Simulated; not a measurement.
A plane-wave DFT run (scalar-relativistic PAW potentials unless the input names others): input and command.

```yaml
crystal:
  lattice:
    - [2.7852526603, 0.0, 0.0]
    - [-1.3926263302, 2.4120995598, 0.0]
    - [0.0, 0.0, 9.8153282667]
  atoms:
    - { symbol: W, position: [0.0, 0.0, 0.0] }
    - { symbol: W, position: [0.3333333333, 0.6666666667, 0.25] }
    - { symbol: W, position: [0.0, 0.0, 0.5] }
    - { symbol: W, position: [0.6666666667, 0.3333333333, 0.75] }
basis:
  ecutwfc: 420
kpoints:
  mp_grid: { grid: [18, 18, 4] }
hamiltonian:
  xc: pbe
scf:
  occupations: { method: gaussian, width: 0.1 }
  max_iter: 2
output:
  forces: true
  eigenvalues: true
  stress: true
```

```bash
dft run input.yaml --threads 1 --pin off --max-ram 2560MiB --backend cpu --events-out ev --progress --plain --runs-dir out
```

Abridged log:
```
Basis set: ecut = 420 eV, 1305 PW (Γ), exchange–correlation on 40×40×144 points (8 copies of the dense FFT grid, shifted against one another)
Bands: 34, of which v1, the nominal top of the filled ones, is band 28 counted from 1 (27 counted from 0)
Symmetry: 24 space group operations
k-points: 111 of 1296
SCF iter   1: F=—  HF=-41537.384804 eV  |F-HF|=—  |Δ(HF+E_count)|=         —  Δρ=5.91e-3  dr2=2.18e-2  ethr=1.77e-3  ⟨swp⟩=4.1  Hψ=32972  notcnv=0
SCF iter   2: F=—  HF=-41537.381647 eV  |F-HF|=—  |Δ(HF+E_count)|=   3.16e-3  Δρ=3.59e-3  dr2=7.93e-3  ethr=3.89e-5  ⟨swp⟩=3.1  Hψ=18464  notcnv=0
```

Task: What is wrong with this input?

Result: The fault is too few SCF iterations (scf.max_iter: not typed → 2, the first being the value of the sound run). Setting it back cures it. The log, from which this was withheld above, says: «Error: did not converge after 2 iterations: dr2 = 7.93e-3 (threshold 1.00e-7), under the density mixer `msr1`, which `scf.mixing.algorithm: auto` chose by the deck's other keys (type `scf.mixing.algorithm: msr1` to keep it); raise `scf.max_iter`, which need not help a stalled SCF, or adjust the mixing (`scf.mixing`) or, under a smearing, its width (`scf.occupations.width` …» The run stopped without converging. A reference run on usual settings, whose relaxation ended at this geometry, converged, and the end of its own relaxation has pressure 0.04 GPa, largest force 0.000 eV/Å, no gap on the mesh.

It took 8.2 s on 1 thread of Arm Neoverse V1, on a shared host, peak memory 0.4 GiB.